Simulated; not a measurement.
Space group P-3m1 (No. 164). a = 3.976 Å, b = 3.976 Å, c = 7.196 Å, α = 90.00°, β = 90.00°, γ = 120.00°
```csv
atom,site,symmetry,x,y,z
Hf,1a,-3m.,0.0000,0.0000,0.0000
Te,2d,3m.,0.3333,0.6667,0.2463
```

Equation of state of this HfTe$_{2}$ structure (not necessarily the ground state), with shape and atoms relaxed at each volume where symmetry leaves them free. It has no gap at any of these volumes. These are results of DFT PBE, scalar-relativistic, plane waves, PAW, not measurements.

Settings: cutoff 420 eV, Γ-centred mesh 12×12×8 on the computed 3-atom cell, Gaussian smearing of 0.10 eV; no spin polarisation.

```
V (Å³/atom)  E − E(largest V) (meV/atom)  P (GPa)
     28.901                        19.26     2.39
     29.886                         7.81     1.40
     30.872                         1.29     0.75
     31.857                        -1.84     0.29
     32.842                        -2.72     0.02
     33.827                        -2.35    -0.14
     34.813                        -1.41    -0.16
     36.126                         0.00    -0.15
```

Q: Fit a third-order Birch–Murnaghan equation, E = E0 + (9V0B0/16)·[(x − 1)³B0' + (x − 1)²(6 − 4x)] with x = (V0/V)^(2/3), to E(V).

A: V0 = 32.95 Å³/atom, B0 = 7 GPa, B0' = 20.4. B0' is unusual or poorly fixed by this range.

Spin-orbit coupling is left out, which matters for the bands of heavy elements. The cell holds layers, chains or molecules and no dispersion correction was added, so their binding is poorly described.

The slope of the tabulated pressures gives B = 6 GPa at V0, so the fit is only rough here.

It was relaxed from a Materials Project cell.

Cost: one of the runs behind this, the PBE cell relaxation (3 atoms in its input), took 72 s on one thread of AMD EPYC 9R45 (Zen 5), with a peak memory of 0.65 GiB. Launch command: `dft run input.yaml --threads 1 --pin off --max-ram 2560MiB --backend cpu --events-out ev --progress --plain --runs-dir out`. The host was shared with other jobs. The program was a development build.
